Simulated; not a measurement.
CsCdCl₃: checking dH/dP = V

Method: DFT r2SCAN, scalar-relativistic, plane waves, PAW. Run with 500 eV cutoff, 6×6×6 k-mesh, Gaussian smearing of 0.02 eV, no spin polarisation.

Starting point, cell and atoms relaxed:

```
CELL_PARAMETERS angstrom
5.25730 0.00000 0.00000
0.00000 5.25730 0.00000
0.00000 0.00000 5.25730
ATOMIC_POSITIONS crystal
Cs 0.00000 0.00000 0.00000
Cd 0.50000 0.50000 0.50000
Cl 0.00000 0.50000 0.50000
Cl 0.50000 0.00000 0.50000
Cl 0.50000 0.50000 0.00000
```

Cell and atoms were relaxed at each target pressure within the start's symmetry (Pm-3m), at zero temperature; other phases can be more stable under pressure. H = E + PV with P the target; E is the free energy at the smearing used, whose derivative the pressure is, per atom and counted from zero pressure.

Spin-orbit coupling is left out, which matters for the bands and energies of heavy elements.

```
P (GPa) V (Å³/atom) E − E0 (meV) H − H0 (meV)
      0       29.062           0.0           0.0
      2       27.656           8.4         353.7
      5       26.123          40.9         856.2
     10       24.262         125.8        1640.1
     20       21.919         338.8        3075.0
     40       19.225         825.7        5625.3
```

Q: Thermodynamics gives dH/dP = V along a relaxed path. Integrate V over P by the trapezoid rule and compare with the computed enthalpies.

A: With 1 eV/Å³ = 160.22 GPa, each step adds the mean volume times ΔP / 160.22:
```csv
P (GPa),∫V dP (meV),H − H0 (meV),difference (meV)
2,354.0,353.7,0.3
5,857.5,856.2,1.3
10,1643.7,1640.1,3.6
20,3084.9,3075.0,9.9
40,5652.9,5625.3,27.6
```

V(P) curves upward, so the trapezoid rule runs high; integrating a smooth curve through the same points (P as a polynomial of degree 4 in ln V) puts that excess at about 25.8 meV at 40 GPa, against the 27.6 meV found.

Q: At 40 GPa, how much of the enthalpy change is stored energy and how much is the PV term?

A: E rises by 826 meV/atom and PV is 40 × 19.225 / 160.22 = 4800 meV/atom, so PV makes 85 % of ΔH. So between rival structures at high pressure a small difference in volume can outweigh the difference in energy: 1 % of this volume is worth 48.0 meV/atom at this pressure.

Q: What bulk modulus do the lowest pressures give?

A: From the pressures that the runs reached, -1.96 GPa (31.008 Å³) and 2.00 GPa (27.656 Å³), B = −ΔP/Δln V = 3.96 / 0.1144 = 35 GPa, a mean over that range.

Q: The gap is 2.352 eV at -1.96 GPa and 2.573 eV at 2.00 GPa. What pressure coefficient and volume deformation potential follow?

A: dE_g/dP = 55.7 meV/GPa, and a_V = dE_g/d ln V = −B dE_g/dP = -1.93 eV. If the edges move to other points of the zone within the range, this is a mean of two slopes. Gaps are generalised Kohn–Sham gaps over the whole zone.

Symmetry holds off the tilts and polar distortions that many cubic perovskites undergo.

Cost: 13 of the runs behind this (inputs of 5 atoms) took 21 to 52 s of wall time each (median 33 s), on one thread of Arm Neoverse V1. For example: r2SCAN cell relaxation, 33 s. Launch command: `dft run input.yaml --threads 1 --pin off --max-ram 2560MiB --backend cpu --events-out ev --progress --plain --runs-dir out`. The hosts were shared, so the times are rough. The program was a development build.
